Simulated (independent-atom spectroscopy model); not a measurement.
Electron backscattering and penetration of MnFeAs

Material: MnFeAs, density 7.344 g/cm³ (from a cell in the Crystallography Open Database). Monte Carlo simulation with 6000 electron tracks, free-atom Dirac elastic cross sections and the Joy-Luo stopping power; no straggling, secondaries or channelling.

Beam tilt 0° from the normal.

| beam (keV) | backscatter coefficient | mean exit energy / beam energy | depth holding 99 % of tracks (nm) | median deposition depth (nm) | radius holding 90 % of exits (nm) |
| --- | --- | --- | --- | --- | --- |
| 5 | 0.28 | 0.69 | 130 | 41 | 71 |
| 7 | 0.29 | 0.68 | 220 | 70 | 120 |
| 15 | 0.29 | 0.69 | 770 | 240 | 430 |

Run: 0.80 s of CPU time on 1 thread of Intel(R) Xeon(R) Processor @ 2.60GHz (shared host), peak memory 0.87 GiB.
